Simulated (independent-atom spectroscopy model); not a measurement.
# CaZrGeO₅: photoelectron survey

Material: CaZrGeO₅, density 4.288 g/cm³ (from a DFT-relaxed cell). Simulated without chemical shifts from Dirac-Slater cross sections, dipole angular factors and TPP-2M paths; analyser transmission is flat. The TPP-2M gap parameter is set to 0, which shortens the paths if the solid is an insulator. At this photon energy non-dipole terms are ignored and TPP-2M is extrapolated. Listed are full shells bound by more than 14 eV, with kinetic energy above 150 eV and area above 1 % of the strongest (a doublet is listed only if both partners pass the cuts on binding and kinetic energy, and then whole if its stronger partner passes 1 %); Auger lines and the 2s levels of N, O and F are left out, and shallow levels are bands in real solids.

Conditions: photon energy 5414.7 eV, 90° between source and analyser.

| binding energy (eV) | assignment | relative intensity |
| --- | --- | --- |
| 27.1 | Zr 4p3/2 | 2.8 |
| 28.5 | Zr 4p1/2 | 1.5 |
| 44.3 | Ca 3s | 1.9 |
| 50.6 | Zr 4s | 3.1 |
| 120.8 | Ge 3p3/2 | 6.6 |
| 124.9 | Ge 3p1/2 | 3.6 |
| 178.8 | Zr 3d5/2 | 3.6 |
| 180.1 | Ge 3s | 9.2 |
| 181.1 | Zr 3d3/2 | 2.6 |
| 329.8 | Zr 3p3/2 | 20.0 |
| 343.5 | Zr 3p1/2 | 10.9 |
| 346.2 | Ca 2p3/2 | 4.1 |
| 349.7 | Ca 2p1/2 | 2.1 |
| 430.3 | Zr 3s | 17.8 |
| 438.4 | Ca 2s | 13.8 |
| 532.0 | O 1s | 32.7 |
| 1217.0 | Ge 2p3/2 | 43.9 |
| 1248.1 | Ge 2p1/2 | 23.6 |
| 1414.6 | Ge 2s | 47.8 |
| 2223.0 | Zr 2p3/2 | 100.0 |
| 2307.0 | Zr 2p1/2 | 53.6 |
| 2532.0 | Zr 2s | 62.4 |
| 4038.5 | Ca 1s | 73.9 |
